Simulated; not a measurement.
**Calculated with an electronic-structure code: LuBO3, relaxation**

Launch command:

```bash
dft run input.yaml --threads 2 --pin off --max-ram 3584MiB --backend cpu --events-out ev --progress --plain --runs-dir out
```

The input file (plane waves):

```yaml
crystal:
  lattice:
    - [2.496452, 4.323977, 0.0]
    - [-2.496452, 4.323977, 0.0]
    - [-2.496452, 1.441322, 5.48932]
  atoms:
    - { symbol: Lu, position: [0.0, 0.0, 0.0] }
    - { symbol: Lu, position: [0.5, 0.0, 0.5] }
    - { symbol: O, position: [0.9713, 0.7787, 0.75] }
    - { symbol: O, position: [0.25, 0.2213, 0.75] }
    - { symbol: O, position: [0.5287, 0.5, 0.75] }
    - { symbol: O, position: [0.0287, 0.2213, 0.25] }
    - { symbol: O, position: [0.75, 0.7787, 0.25] }
    - { symbol: O, position: [0.4713, 0.5, 0.25] }
    - { symbol: B, position: [0.25, 0.5, 0.75] }
    - { symbol: B, position: [0.75, 0.5, 0.25] }
  symmetry: { tolerance: 0.0003 }
kpoints:
  mp_grid: { grid: [5, 5, 5], shift: [0, 0, 0] }
magnetization:
  spin_polarized: false
scf:
  occupations: { method: fermi_dirac }
  lower_state_search: "off"
hamiltonian:
  pseudopotentials: { kind: paw }
  xc: pbe
basis:
  ecutwfc: 420
  fft_grid_basis: typed
relax:
  max_steps: 80
  cell: { p_target: 0.0 }
output:
  forces: true
  stress: true
  eigenvalues: true
  bader: true
  populations: true
  elf: true
  write_potential: true
  volumetric_format: npy
  dos:
    e_range: [-12, 8]
    de: 0.05
    projected: { site_lists: { B: [B], Lu: [Lu], O: [O] } }
  write_density: true
checkpoint:
  read: saved_state
```

Origin of the cell: a database entry, scaled a little.

The smearing width isn't typed, so it takes its default of 0.1 eV.

The saved state is a converged single point of the same cell.

Steps («new basis» is an SCF on plane waves selected anew at the same cell):

| step | ΔF (meV/atom) | max force component (eV/Å) | P (GPa) | volume (Å³) | SCF iterations | step was |
| --- | --- | --- | --- | --- | --- | --- |
| 1 | 0.0 | 0.021 | -3.23 | 118.51 | 7 | accepted |
| 2 | -3.6 | 0.148 | 1.05 | 114.99 | 8 | accepted |
| 3 | -3.8 | 0.024 | -0.12 | 116.00 | 6 | accepted |
| 4 | -3.8 | 0.006 | -0.03 | 115.97 | 4 | accepted |
| 5 | -2.8 | 0.007 | -0.17 | 115.97 | 7 | new basis |
| 6 | -2.9 | 0.002 | 0.01 | 115.85 | 6 | accepted |
| 7 | -2.8 | 0.002 | 0.00 | 115.85 | 6 | new basis |

Step 1, with forces in eV/Å:

```xyz
10
Lattice="2.496 4.324 0.000 -2.496 4.324 0.000 -2.496 1.441 5.489" Properties=species:S:1:pos:R:3:forces:R:3 pbc="T T T" step=1
Lu    0.000    0.000    0.000    0.000    0.000    0.000
Lu    0.000    2.883    2.745    0.000    0.000    0.000
O    -1.392    8.648    4.117   -0.021    0.000    0.000
O    -1.801    3.119    4.117    0.010   -0.018    0.000
O    -1.801    5.529    4.117    0.010    0.018    0.000
O    -1.105    1.441    1.372    0.021    0.000    0.000
O    -0.696    6.970    1.372   -0.010    0.018    0.000
O    -0.696    4.560    1.372   -0.010   -0.018    0.000
B    -2.496    4.324    4.117    0.000    0.000    0.000
B     0.000    5.765    1.372    0.000    0.000    0.000
```

Step 2, with forces in eV/Å:

```xyz
10
Lattice="2.468 4.276 0.000 -2.468 4.276 0.000 -2.468 1.425 5.448" Properties=species:S:1:pos:R:3:forces:R:3 pbc="T T T" step=2
Lu    0.000    0.000    0.000    0.000    0.000    0.000
Lu    0.000    2.850    2.724    0.000    0.000    0.000
O    -1.389    8.551    4.086    0.148    0.000    0.000
O    -1.774    3.073    4.086   -0.074    0.129    0.000
O    -1.774    5.478    4.086   -0.074   -0.129    0.000
O    -1.080    1.425    1.362   -0.148    0.000    0.000
O    -0.694    6.903    1.362    0.074   -0.129    0.000
O    -0.694    4.498    1.362    0.074    0.129    0.000
B    -2.468    4.276    4.086    0.000    0.000    0.000
B     0.000    5.701    1.362    0.000    0.000    0.000
```

Step 3, with forces in eV/Å:

```xyz
10
Lattice="2.478 4.291 0.000 -2.478 4.291 0.000 -2.478 1.430 5.455" Properties=species:S:1:pos:R:3:forces:R:3 pbc="T T T" step=3
Lu    0.000    0.000    0.000    0.000    0.000    0.000
Lu    0.000    2.861    2.728    0.000    0.000    0.000
O    -1.388    8.582    4.091    0.024    0.000    0.000
O    -1.783    3.089    4.091   -0.012    0.021    0.000
O    -1.783    5.493    4.091   -0.012   -0.021    0.000
O    -1.089    1.430    1.364   -0.024    0.000    0.000
O    -0.694    6.924    1.364    0.012   -0.021    0.000
O    -0.694    4.519    1.364    0.012    0.021    0.000
B    -2.478    4.291    4.091    0.000    0.000    0.000
B     0.000    5.722    1.364    0.000    0.000    0.000
```

Step 5, with forces in eV/Å:

```xyz
10
Lattice="2.477 4.290 0.000 -2.477 4.290 0.000 -2.477 1.430 5.458" Properties=species:S:1:pos:R:3:forces:R:3 pbc="T T T" step=5
Lu    0.000    0.000    0.000    0.000    0.000    0.000
Lu    0.000    2.860    2.729    0.000    0.000    0.000
O    -1.388    8.580    4.093    0.007    0.000    0.000
O    -1.783    3.088    4.093   -0.004    0.006    0.000
O    -1.783    5.492    4.093   -0.004   -0.006    0.000
O    -1.089    1.430    1.364   -0.007    0.000    0.000
O    -0.694    6.922    1.364    0.004   -0.006    0.000
O    -0.694    4.518    1.364    0.004    0.006    0.000
B    -2.477    4.290    4.093    0.000    0.000    0.000
B     0.000    5.720    1.364    0.000    0.000    0.000
```

Step 7, with forces in eV/Å:

```xyz
10
Lattice="2.476 4.289 0.000 -2.476 4.289 0.000 -2.476 1.429 5.455" Properties=species:S:1:pos:R:3:forces:R:3 pbc="T T T" step=7
Lu    0.000    0.000    0.000    0.000    0.000    0.000
Lu    0.000    2.859    2.728    0.000    0.000    0.000
O    -1.387    8.577    4.092   -0.002    0.000    0.000
O    -1.782    3.087    4.092    0.001   -0.001    0.000
O    -1.782    5.490    4.092    0.001    0.001    0.000
O    -1.089    1.430    1.364    0.002    0.000    0.000
O    -0.694    6.919    1.364   -0.001    0.001    0.000
O    -0.694    4.517    1.364   -0.001   -0.001    0.000
B    -2.476    4.289    4.092    0.000    0.000    0.000
B     0.000    5.718    1.364    0.000    0.000    0.000
```

```yaml
Free_energy_lowered_by: 2.8 meV/atom
Volume_change: -2.24 %
Final_pressure: 0.00 GPa
Relaxation_steps_listed: 7
Formation_energy_elements_under_the_same_functional_gases_as_molecules_uncorrected: -3.052 eV/atom
```

Caveats: no spin-orbit coupling, though heavy elements are present; the relaxation held the start's symmetry, so the end may be a saddle point.

The run took 60 s of wall time on 2 CPU thread(s) of a shared host, from a saved density.
